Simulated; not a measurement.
**BiBrO: the band gap up the ladder of functionals**

One table from this session's results is given with a row withheld; the runs are named, their logs left out.

Program: an electronic-structure code. PAW datasets, plane waves. Calculated at 0 K for a non-magnetic cell.

## The cell

The cell was relaxed beforehand with r2SCAN.

The symmetry is P4/nmm (No. 129, tetragonal); conventional cell a = 3.925 Å, c = 8.548 Å, 21.95 Å³ an atom. Near Bi stand 4 O at 2.33 Å and 4 Br at 3.20 Å; near Br stand 4 Bi at 3.20 Å and 4 O at 3.44 Å; near O stand 4 Bi at 2.33 Å and 4 Br at 3.44 Å.

The structure in full:

```cif
data_structure
_symmetry_space_group_name_H-M 'P4/nmm:1'
_symmetry_Int_Tables_number 129
_cell_length_a 3.9250
_cell_length_b 3.9250
_cell_length_c 8.5480
_cell_angle_alpha 90.000
_cell_angle_beta 90.000
_cell_angle_gamma 90.000
_cell_volume 131.69
loop_
_atom_site_label
_atom_site_type_symbol
_atom_site_symmetry_multiplicity
_atom_site_Wyckoff_symbol
_atom_site_fract_x
_atom_site_fract_y
_atom_site_fract_z
_atom_site_occupancy
Bi1 Bi 2 c 0.00000 0.50000 0.14589 1
Br1 Br 2 c 0.00000 0.50000 0.66892 1
O1 O 2 a 0.00000 0.00000 0.00000 1
```

Set-up of the first run:

input.yaml

```yaml
crystal:
  lattice:
    - [3.9250257645, 0.0, 0.0]
    - [0.0, 3.9250257645, 0.0]
    - [0.0, 0.0, 8.5479878839]
  atoms:
    - { symbol: Bi, position: [0.0, 0.5, 0.1458941106] }
    - { symbol: Bi, position: [0.5, 0.0, 0.8541058894] }
    - { symbol: Br, position: [0.0, 0.5, 0.6689234441] }
    - { symbol: Br, position: [0.5, 0.0, 0.3310765559] }
    - { symbol: O, position: [0.0, 0.0, 0.0] }
    - { symbol: O, position: [0.5, 0.5, 0.0] }
kpoints:
  mp_grid: { grid: [6, 6, 4] }
  band_path:
    path:
      - [[0.0, 0.0, 0.0], [-1.45656400952e-51, 0.5, 0.0], [0.5, 0.5, 0.0], [0.0, 0.0, 0.0], [0.0, 0.0, 0.5], [-1.45656400952e-51, 0.5, 0.5], [0.5, 0.5, 0.5], [0.0, 0.0, 0.5]]
      - [[-1.45656400952e-51, 0.5, 0.0], [-1.45656400952e-51, 0.5, 0.5]]
      - [[0.5, 0.5, 0.0], [0.5, 0.5, 0.5]]
    npoints: 10
hamiltonian:
  xc: pbe
scf:
  occupations: { method: fermi_dirac, width: 0.02 }
  n_extra_bands: 5
output:
  forces: true
  stress: true
  eigenvalues: true
```

Run with:

```console
> dft run input.yaml --threads 4 --pin off --max-ram 9216MiB --backend cpu --events-out ev --progress --plain --runs-dir out
```

Among the steps run: Band structure with PBE; Single point with r2SCAN; Single point with HSE06; PBE+SOC; PBE0; LDA at the same geometry; Quasiparticle levels, G0W0@PBE; One-shot GW from PBE; Single point with DDH-PBE0; Hartree-Fock at the same geometry.

One of the session's tables, all rows but one given; the rest of the session is left out.

```
                     level  gap (eV)
                       PBE      2.25
                    r2SCAN      2.64
                     HSE06      3.14
                   PBE+SOC      1.92
                      PBE0         ?
                       LDA      2.12
G0W0@PBE (393 empty bands)      3.14
G0W0@PBE (722 empty bands)      3.26
                  DDH-PBE0      3.25
              Hartree-Fock      9.27
```

**Question.** Estimate the row for PBE0.

**Answer.** gap (eV): 3.82. In the column «gap (eV)» it lies between G0W0@PBE (722 empty bands) (3.26) and Hartree-Fock (9.27).

Meshes: PBE 6×6×4, r2SCAN 6×6×4, HSE06 4×4×2, PBE+SOC 6×6×4, PBE0 4×4×2, LDA 6×6×4, DDH-PBE0 4×4×2, Hartree-Fock 4×4×2

Against G0W0@PBE, PBE is short by 1.01 eV, at 69 % of it, and r2SCAN 81 %. PBE0 lies 0.68 eV above HSE06, which differs from it by screening the long-range exchange. Hartree-Fock lies above G0W0@PBE by 6.0 eV. No extrapolation in bands, cutoff or mesh was made for G0W0.

Caveats from the session: Warnings in the runs' records: stress exchange threshold loose, stress scf threshold loose.

Cost: 10 timed runs behind this (inputs of 6 atoms) needed 4.8 s to 15 min of wall time each (median 90 s), on 4 threads of Intel Xeon at 2.7 GHz. For example: LDA single point, 4.8 s; PBE band structure, 7.6 s; r2SCAN single point, 8.6 s; PBE0 single point, 87 s; HSE06 single point, 94 s. Each time covers all that its run computed. The hosts were shared, so the times are rough. The program was a development build.
